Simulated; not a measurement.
## 14N fingerprints of the forms of Hf₃N₄

The numbers come from a DFT calculation (r2SCAN, plane waves and PAW, scalar-relativistic, 500 eV cutoff). Q(14N) = 20.44 mb, I = 1. The cells come from the Materials Project (computed, not necessarily observed phases), with the atoms as given or relaxed (PBE, cell held). Calculated pressures reach 2 GPa in size in them. Spin–orbit coupling is left out, which moves gradients at and beside heavy atoms (Hf) by some per cent and at some sites by far more.

Q: Rank the structures by their largest 14N |C_Q|, smallest first.
A. I-43d, 14 atoms in the cell run; N site: 6 Hf at 2.21–2.45 Å
B. Fd-3m, 14 atoms in the cell run; N site: 4 Hf at 2.07–2.19 Å

A: B (0.059 MHz), A (0.427 MHz).

Of two timed runs behind this (inputs of 14 atoms), the shorter took 31 s of wall time and the longer 76 s, on one thread of Arm Neoverse V2 or Intel Xeon 6975P-C (Granite Rapids). The hosts were shared, and the program was a development build.
